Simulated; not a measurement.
**Bands of YB₂Ir₃**

```
Y B Ir
1.0
     2.71600   -4.69900    0.00000
     2.71600    4.69900    0.00000
    -0.02055    0.00000    3.09893
Y B Ir
1 2 3
Direct
  0.00000 0.00000 0.00000
  0.66800 0.33200 0.00000
  0.33200 0.66800 0.00000
  0.00000 0.50000 0.50000
  0.50000 0.00000 0.50000
  0.50000 0.50000 0.50000
```

Atom numbers follow the list: Y1, B2, B3, Ir4, Ir5, Ir6.

The geometry is COD entry 1510727, unchecked; take it as a test cell.

No spin–orbit coupling, which matters for the heavy atoms here.

Level of theory: DFT, PBE, all-electron LAPW, scalar-relativistic.

The runs use a Γ-centred 6×6×9 k mesh, Fermi–Dirac smearing of 0.05 eV, basis error target 0.5 meV/atom, no spin polarisation.

Points in fractions of the reciprocal vectors of this cell: Γ (0, 0, 0), Y (-0.5, 0.5, 0), M (-0.5, 0.5, 0.5), A (0, 0, 0.5), L2 (-0.5, 0, 0.5), V2 (-0.5, 0, 0). The path joins them by straight lines in the order Γ–Y–M–A–Γ–L2–Γ–V2; legs that retrace an earlier one aren't tabulated. Energies are in eV from the Fermi level.

**Question.** Is there a gap?

**Answer.** none: bands cross the Fermi level, a metal.

**Question.** List the levels between -5 and 5 eV at the symmetry points.

**Answer.** 
Γ: -5.00, -3.19, -3.17, -1.90, -1.87, -1.68, -1.61, -1.12, -1.08, -0.76, 0.35, 0.70, 1.29, 2.62, 2.64, 4.98
Y: -4.55, -4.49, -4.41, -3.59, -3.48, -2.59, -2.38, -2.16, -2.13, -1.55, -0.94, 0.09, 1.48, 2.15, 2.21, 2.66, 3.47, 3.88
M: -4.67, -3.89, -3.79, -3.66, -3.19, -2.88, -2.58, -1.48, -1.26, -0.67, -0.34, -0.17, 0.02, 1.91, 2.36, 4.10, 4.48, 4.79
A: -4.52, -2.97, -2.74, -2.71, -2.54, -2.48, -1.92, -1.35, -1.32, -1.05, -1.04, -0.83, 0.08, 0.11, 1.35, 3.91, 4.76, 4.81
L2: -4.71, -3.89, -3.80, -3.66, -3.21, -2.89, -2.52, -1.46, -1.35, -0.64, -0.28, -0.23, 0.05, 1.92, 2.41, 4.12, 4.46, 4.78
V2: -4.60, -4.58, -4.44, -3.60, -3.48, -2.55, -2.37, -2.17, -2.15, -1.53, -0.90, 0.09, 1.47, 2.11, 2.23, 2.60, 3.54, 3.94

Run time: the run behind this (6 atoms in its input) took 2.3 min on 2 threads (processor not recorded). The program was a development build.
